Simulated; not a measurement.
**Calculated ¹⁷O NMR of the central transition for H7Se2NO6**

Cell: a computed structure from the Materials Project (it need not be an observed phase).

Space group P2_12_12_1 (No. 19); a = 5.9161, b = 6.5051, c = 17.9508 Å.

```
site  Wyckoff  site symmetry       x       y       z
  H1       4a              1  0.1043  0.5854  0.1808
  H5       4a              1  0.8811  0.5280  0.1241
  H9       4a              1  0.8886  0.4383  0.2135
 H13       4a              1  0.0681  0.3439  0.1488
 H17       4a              1  0.3491  0.5371  0.8641
 H21       4a              1  0.2355  0.6934  0.9982
 H25       4a              1  0.0154  0.2655  0.7805
Se29       4a              1  0.5104  0.4279  0.0093
Se33       4a              1  0.9552  0.5572  0.8553
   N       4a              1  0.9853  0.4745  0.1671
 O41       4a              1  0.7007  0.5994  0.0446
 O45       4a              1  0.8242  0.6921  0.7872
 O49       4a              1  0.5376  0.4469  0.9145
 O53       4a              1  0.2393  0.5903  0.8235
 O57       4a              1  0.2439  0.5528  0.0250
 O61       4a              1  0.9214  0.2952  0.8271
```

One atom of each set is listed.

Method: Kohn–Sham DFT, r2SCAN, plane waves and PAW, scalar-relativistic, 500 eV cutoff, Γ-centred 4×4×2 k-points, Fermi–Dirac smearing 0.02 eV.

¹⁷O has I = 5/2 and Q = -25.58 mb (Pyykkö 2018); at 7.05 T its Larmor frequency is ν₀ = 40.7 MHz. Only the quadrupole interaction is simulated: positions count from each site's isotropic chemical shift, and shift anisotropy, dipolar and J coupling are left out.

(1) What does the ¹⁷O spectrum (static powder) show for each site?

## Answers

(1) 

| site | first shell | C_Q (MHz) | η | P_Q (MHz) | δ_QIS (ppm) | breadth (kHz) |
| --- | --- | --- | --- | --- | --- | --- |
| O41 | 1 Se at 1.71 Å; also 2 H at 1.57–1.84 Å | -8.88 | 0.10 | 8.89 | -286 | 65.8 |
| O45 | 1 Se at 1.69 Å; also 3 H at 1.61–2.03 Å | -9.43 | 0.08 | 9.44 | -323 | 72.9 |
| O49 | 1 Se at 1.71 Å; also 1 H at 1.55 Å | -9.09 | 0.25 | 9.18 | -305 | 77.6 |
| O53 | 1 H at 1.04 Å, 1 Se at 1.79 Å, angle 109° | -8.44 | 0.98 | 9.70 | -341 | 104 |
| O57 | 1 H at 1.03 Å, 1 Se at 1.80 Å, angle 112° | -8.20 | 0.88 | 9.20 | -306 | 93.2 |
| O61 | 1 H at 1.02 Å, 1 Se at 1.79 Å, angle 111° | -8.39 | 0.89 | 9.44 | -323 | 98.3 |

δ_QIS = −(ν_Q²/30ν₀²)[I(I+1) − 3/4](1 + η²/3) × 10⁶ ppm with ν_Q = 3|C_Q|/[2I(2I−1)]; it falls as 1/B₀² in ppm, and the breadth as 1/B₀ in kHz.

At O41, O45 and O49 V_zz points along its bond to Se (within 2°) in each case.

At this cell the principal stresses reach 5 GPa in size with r2SCAN, which can matter for small gradients. The largest force is 1.0 eV/Å, so the atoms aren't at the calculated equilibrium and relaxing them would move these values.

Cost: the run behind this (64 atoms in its input) took 32 min on one thread of Arm Neoverse N1, with a peak memory of 2.6 GiB. The command was `dft run input.yaml --threads 1 --pin off --max-ram 3072MiB --backend cpu --events-out ev --progress --plain --runs-dir out`. The host was shared, so the time is rough. The program was a development build.
